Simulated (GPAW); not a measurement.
# InAs (P6_3mc) in GPAW: settings compared, part 2 of 2

GPAW 26.7.0. Earlier steps stand in the parts before.

**4. Band structure, TPSS, spin-orbit coupling, no magnetisation**

run.py reads:

```python
import numpy as np
from ase.dft.bandgap import bandgap
from ase.io import read, write
from ase.units import GPa
from gpaw import GPAW, PW
from gpaw.spinorbit import soc_eigenstates

atoms = read('InAs.xyz')

calc = GPAW(mode=PW(600),
            xc='MGGA_X_TPSS+MGGA_C_TPSS',
            kpts={'size': (5, 5, 3), 'gamma': True},
            occupations={'name': 'fermi-dirac', 'width': 0.05},
            nbands=31,
            convergence={'density': 1e-05, 'energy': 1e-05},
            eigensolver='davidson',
            maxiter=150,
            txt='gpaw.txt')
atoms.calc = calc
energy = atoms.get_potential_energy()
forces = atoms.get_forces()
stress = atoms.get_stress()
calc.write('gs.gpw')
write('result.traj', atoms)
print(f'Energy: {energy:.6f} eV')
print('Forces (eV/A):')
print(forces.round(4))
print('Stress (GPa):', (stress / GPa).round(3))
print('Fermi level:', round(calc.get_fermi_level(), 4), 'eV')
print(f'Gap: {bandgap(calc)[0]:.4f} eV, direct: {bandgap(calc, direct=True)[0]:.4f} eV')

path = atoms.cell.bandpath('GMKGALHA,LM,KH', npoints=60, eps=1e-4)
bs_calc = calc.fixed_density(kpts=path, symmetry='off', nbands=52,
                             convergence={'bands': 'CBM+6.0', 'eigenstates': 1e-6}, txt='bands.txt')
bs = bs_calc.band_structure()
bs.write('bs.json')
print(f'Gap on the path: {bandgap(bs_calc)[0]:.4f} eV')

soc = soc_eigenstates(bs_calc, theta=90, phi=45, ignore_xc_potential=True)
np.savetxt('soc_bands.dat', soc.eigenvalues(), fmt='%.4f')
mesh = soc_eigenstates('gs.gpw', theta=90, phi=45, ignore_xc_potential=True)
np.savetxt('soc_mesh.dat', mesh.eigenvalues(), fmt='%.4f')
print('Fermi level with spin-orbit coupling:', round(mesh.fermi_level, 4), 'eV')
```

InAs.xyz reads:

```xyz
4
Lattice="4.3113997005 0.0000000000 0.0000000000 -2.1556998503 3.7337816665 0.0000000000 0.0000000000 0.0000000000 7.0887855800" Properties=species:S:1:pos:R:3 pbc="T T T"
In    -0.0000000002      2.4891877778      0.0041691984
In     2.1556998504      1.2445938887      3.5485619884
As    -0.0000000002      2.4891877778      2.6576697869
As     2.1556998504      1.2445938887      6.2020625769
```

Potentials or basis: GPAW PAW data sets (gpaw-data 1.2.1), pw.

Run with:

```
OMP_NUM_THREADS=1 python run.py
```

gpaw.txt:

```text
__  _  _
 | _ |_)|_||  |
 |__||  | ||/\| - 26.7.0

Input parameters:
  mode=PW(ecut=600.0),
  convergence={'density': 1e-05, 'energy': 1e-05},
  eigensolver=Davidson(niter=2),
  kpts=MonkhorstPack(size=(5, 5, 3), gamma=True),
  maxiter=150,
  nbands=31,
  occupations=Occupations(name='fermi-dirac', width=0.05),
  xc=XC(name='MGGA_X_TPSS+MGGA_C_TPSS')

Diagonalizing LCAO Hamiltonian
Converting LCAO to pw mode

            As

        As  In

        In

Atoms  # Å, Bohr magnetons
|   | symbol |         x |        y |        z |    initial magnetic moments |
|---|--------|-----------|----------|----------|-----------------------------|
| 0 |     In | -0.000000 | 2.489188 | 0.004169 | ( 0.0000,  0.0000,  0.0000) |
| 1 |     In |  2.155700 | 1.244594 | 3.548562 | ( 0.0000,  0.0000,  0.0000) |
| 2 |     As | -0.000000 | 2.489188 | 2.657670 | ( 0.0000,  0.0000,  0.0000) |
| 3 |     As |  2.155700 | 1.244594 | 6.202063 | ( 0.0000,  0.0000,  0.0000) |

Unit cell  # Å
| periodic |         x |        y |        z |  lengths |     angles |
|----------|-----------|----------|----------|----------|------------|
|      yes |  4.311400 | 0.000000 | 0.000000 | 4.311400 |  90.000000 |
|      yes | -2.155700 | 3.733782 | 0.000000 | 4.311400 |  90.000000 |
|      yes |  0.000000 | 0.000000 | 7.088786 | 7.088786 | 120.000000 |

Number of symmetries: 6
Symmetry operations  # r_c * U_cc + t_c -> r_c
|   | kind |            matrix            |
|---|------|------------------------------|
| 0 |  σ   |  1, 1, 0,  0,-1, 0,  0, 0, 1 |
| 1 |  E   |  1, 0, 0,  0, 1, 0,  0, 0, 1 |
[... 140 lines left out ...]
|iter:   2| |  -42.012412 | +0.68 | -0.87 |
|iter:   3| |  -42.691426 | -0.92 | -1.17 |
|iter:   4| |  -42.296679 | -2.09 | -1.19 |
|iter:   5| |  -42.306804 | -2.16 | -1.43 |
|iter:   6| |  -42.308891 | -3.72 | -1.65 |
|iter:   7| |  -42.312864 | -3.41 | -1.71 |
|iter:   8| |  -42.314119 | -3.47 | -2.05 |
|iter:   9| |  -42.314270 | -4.81 | -2.64 |
|iter:  10| |  -42.314217c| -5.19 | -2.69 |
|iter:  11| |  -42.314149c| -6.20 | -2.79 |
|iter:  12| |  -42.313822 | -5.16 | -2.82 |
|iter:  13| |  -42.313872c| -5.87 | -3.16 |
|iter:  14| |  -42.313882c| -6.45 | -3.80 |
|iter:  15| |  -42.313884c| -7.41c| -4.44 |
|iter:  16| |  -42.313884c| -7.85c| -4.79 |
|iter:  17| |  -42.313884c| -8.35c| -5.06c|

Converged in 17 steps
Energy contributions relative to reference atoms: (reference = -442956.786521)

Energy contributions:
  Kinetic:          45.879395
  Coulomb:         -42.913105
  Zero:              0.668847
  External:          0.000000
  Xc:              -45.947756
  Entropy:          -0.002531
  Spinorbit:         0.000000
  ----------------------------
  Free energy:     -42.315149
  Extrapolated:    -42.313884

dipole moment: (-0.000006, -0.000009, -20.144610)  # |e|*Ang

Fermi level: 4.546
Eigenvalues  # (at kpt = [0.000, 0.000, 0.000])
| band index |      eig [eV] | occ [0-2] |
|------------|---------------|-----------|
|          0 |        -9.942 |     2.000 |
|        ... |               |           |
|         11 |        -5.926 |     2.000 |
|         12 |        -1.165 |     2.000 |
|         13 |         3.507 |     2.000 |
|         14 |         3.507 |     2.000 |
|         15 |         4.316 |     1.980 |
|         16 |         4.457 |     1.711 |
[... 8 lines left out ...]
|         25 |        11.866 |     0.000 |
|         26 |        12.203 |     0.000 |
|        ... |               |           |
|         30 |        14.128 |     0.000 |

No gap
No difference between direct/indirect transitions

Forces  # eV/Ang
|        x |        y |        z |
|----------|----------|----------|
|  0.00000 | -0.00000 |  0.01482 |  # In   0
|  0.00000 |  0.00000 |  0.01487 |  # In   1
| -0.00000 |  0.00000 | -0.01481 |  # As   2
|  0.00000 |  0.00000 | -0.01488 |  # As   3

Stress tensor  # eV/Ang^3
|         x |         y |         z |
|-----------|-----------|-----------|
| -0.007032 | -0.000000 | -0.000000 |
| -0.000000 | -0.007032 |  0.000000 |
| -0.000000 |  0.000000 | -0.005234 |

# Writing to gs.gpw (mode='')
```

bands.txt:

```text
Diagonalizing LCAO Hamiltonian
Converting LCAO to pw mode
convergence criteria:
- Maximum integral of absolute [eigenst]ate change: 1e-06 eV^2 / valence electron
maximum number of iterations: 150

SCF iterations
|iter     | |      energy | eigst |  dens |
|---------|-|-------------|-------|-------|
[... 69 lines left out ...]
         [0.5       , 0.        , 0.25      ],
         [0.5       , 0.        , 0.125     ],
         [0.5       , 0.        , 0.        ],
         [0.33333333, 0.33333333, 0.        ],
         [0.33333333, 0.33333333, 0.125     ],
         [0.33333333, 0.33333333, 0.25      ],
         [0.33333333, 0.33333333, 0.375     ],
         [0.33333333, 0.33333333, 0.5       ]])),
  maxiter=150,
  nbands=52,
  occupations=Occupations(name='fermi-dirac', width=0.05),
  symmetry=Symmetry(point_group=False, time_reversal=False),
  xc=XC(name='MGGA_X_TPSS+MGGA_C_TPSS')
```

Hardware: 1 thread of AMD EPYC 7R43 (Zen 3), shared host.

Results:

- Free energy: -42.3151 eV
- Pressure: 1.0 GPa
- Largest force: 0.015 eV/Å
- Band gap on the k mesh: 0.05 eV, direct
- Band gap along the path: 0.05 eV, indirect (least direct gap 0.05 eV)

Forces on the atoms (eV/Å):
```
In   0.000  0.000  0.015
In   0.000  0.000  0.015
As   0.000  0.000 -0.015
As   0.000  0.000 -0.015
```

Levels at the corners of the path, in eV from the valence-band top:
```
point  band 32  band 33  band 34  band 35  band 36  band 37  band 38  band 39  band 40  band 41
    Γ    -0.36    -0.24    -0.24    -0.01    -0.01     0.05     0.05     0.70     0.70     3.51
    M    -2.37    -1.99    -1.99    -1.06    -1.06     1.63     1.63     2.08     2.08     3.61
    K    -2.59    -2.59    -2.59    -2.31    -2.31     2.55     2.55     3.90     4.10     4.12
    Γ    -0.36    -0.24    -0.24    -0.01    -0.01     0.05     0.05     0.70     0.70     3.51
    A    -0.76    -0.51    -0.51    -0.51    -0.51     1.24     1.24     1.24     1.24     4.27
    L    -1.93    -1.78    -1.78    -1.78    -1.78     1.41     1.41     1.41     1.41     3.14
    H    -3.20    -1.56    -1.56    -1.50    -1.50     2.08     2.08     2.16     2.16     4.55
    A    -0.76    -0.51    -0.51    -0.51    -0.51     1.24     1.24     1.24     1.24     4.27
    L    -1.93    -1.78    -1.78    -1.78    -1.78     1.41     1.41     1.41     1.41     3.14
    M    -2.37    -1.99    -1.99    -1.06    -1.06     1.63     1.63     2.08     2.08     3.61
    K    -2.59    -2.59    -2.59    -2.31    -2.31     2.55     2.55     3.90     4.10     4.12
    H    -3.20    -1.56    -1.56    -1.50    -1.50     2.08     2.08     2.16     2.16     4.55
```

Caveat: spin-orbit coupling was added after a scalar SCF, so levels and gaps hold it while energy, forces, pressure and moments don't; this program's spin-orbit splittings come out too wide for heavy elements; the PAW data sets were made with another functional, which shifts forces and pressure a little. TPSS opens gaps a little over a GGA but as a rule still falls short of measured ones.

**5. Equation of state, PBE**

run.py reads:

```python
from ase.eos import EquationOfState
from ase.io import Trajectory, read
from ase.units import GPa
from gpaw import GPAW

atoms = read('InAs.cif')

traj = Trajectory('eos.traj', 'w')
volumes, energies = [], []
for x in [0.94, 0.96, 0.98, 1.0, 1.02, 1.04, 1.06]:
    a = atoms.copy()
    a.set_cell(atoms.cell * x**(1 / 3), scale_atoms=True)
    calc = GPAW(mode='lcao',
                h=0.18,
                basis='sz(dzp)',
                xc='PBE',
                kpts={'size': (5, 5, 3), 'gamma': True},
                occupations={'name': 'fermi-dirac', 'width': 0.05},
                convergence={'density': 1e-05, 'energy': 1e-05},
                maxiter=150,
                txt=f'eos-{x:.2f}.txt')
    a.calc = calc
    energies.append(a.get_potential_energy(force_consistent=True))
    volumes.append(a.get_volume())
    calc.write(f'eos-{x:.2f}.gpw')
    traj.write(a)
    print(f'{x:.2f} {volumes[-1]:10.4f} A^3 {energies[-1]:14.6f} eV', flush=True)

v0, e0, B = EquationOfState(volumes, energies, eos='birchmurnaghan').fit()
print(f'V0 = {v0:.4f} A^3, E0 = {e0:.6f} eV, B0 = {B / GPa:.2f} GPa')
```

InAs.cif reads:

```cif
data_InAs
_cell_length_a 4.31139970
_cell_length_b 4.31139970
_cell_length_c 7.08878558
_cell_angle_alpha 90.00000000
_cell_angle_beta 90.00000000
_cell_angle_gamma 120.00000000
_space_group_name_H-M_alt 'P1'
_space_group_name_Hall 'P 1'
_space_group_IT_number 1
loop_
_space_group_symop_operation_xyz
'x,y,z'
loop_
_atom_site_label
_atom_site_type_symbol
_atom_site_symmetry_multiplicity
_atom_site_Wyckoff_symbol
_atom_site_fract_x
_atom_site_fract_y
_atom_site_fract_z
_atom_site_occupancy
In1 In 1 a 0.3333333333 0.6666666667 0.0005881400 1
In2 In 1 a 0.6666666667 0.3333333333 0.5005881400 1
As1 As 1 a 0.3333333333 0.6666666667 0.3749118600 1
As2 As 1 a 0.6666666667 0.3333333333 0.8749118600 1
```

Potentials or basis: GPAW PAW data sets (gpaw-data 1.2.1), lcao:sz(dzp).

Run with:

```
OMP_NUM_THREADS=1 python run.py
```

These settings aren't checked as converged: the numbers below hold their error.

What came out:

```yaml
Equilibrium_volume: "30.47 Å³/atom (rough: see the caveat)"
Bulk_modulus_at_fixed_shape_and_positions: 45 GPa (rough)
```

Caveat: the real-space grid adds noise to forces; the minimum lies near or beyond the end of the volumes run; the cell was scaled at fixed shape and fractional positions, which overstates the stiffness of a crystal with free parameters, most of all of layers and chains; the basis of atomic orbitals isn't converged, which shifts pressures, moduli and gaps.
